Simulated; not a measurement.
Space group Fm-3m (No. 225). a = 6.381 Å, b = 6.381 Å, c = 6.381 Å, α = 90.00°, β = 90.00°, γ = 90.00°
```json
{"atom": "Li", "site": "8c", "symmetry": "-43m", "x": "0.2500", "y": "0.7500", "z": "0.7500"}
{"atom": "Li", "site": "4b", "symmetry": "m-3m", "x": "0.5000", "y": "0.0000", "z": "0.0000"}
{"atom": "Sb", "site": "4a", "symmetry": "m-3m", "x": "0.0000", "y": "0.0000", "z": "0.0000"}
```

Equation of state of this Li$_{3}$Sb structure (not necessarily the ground state), with shape and atoms relaxed at each volume where symmetry leaves them free. All numbers below come from DFT LDA, scalar-relativistic, plane waves, PAW.

Cutoff 420 eV; k points 8×8×8 on the computed 4-atom cell (Γ-centred); Gaussian smearing, width 0.02 eV; no spin polarisation.

| V (Å³/atom) | E − E(largest V) (meV/atom) | P (GPa) | gap on mesh (eV) |
| --- | --- | --- | --- |
| 15.263 | 1.28 | 2.58 | 0.82 |
| 15.750 | -4.39 | 1.19 | 0.80 |
| 16.237 | -6.16 | 0.00 | 0.78 |
| 16.724 | -4.54 | -1.04 | 0.76 |
| 17.211 | 0.00 | -1.93 | 0.75 |

Question: Fit a third-order Birch–Murnaghan equation to E(V).

Answer: V0 = 16.24 Å³/atom, B0 = 37 GPa, B0' = 3.9.

Spin-orbit coupling is left out, which matters for the bands of heavy elements.

Cost: 5 runs of about 0.42 core-minutes in all, on Intel Xeon Processor @ 2.50GHz (Skylake/Cascade Lake) (shared hosts).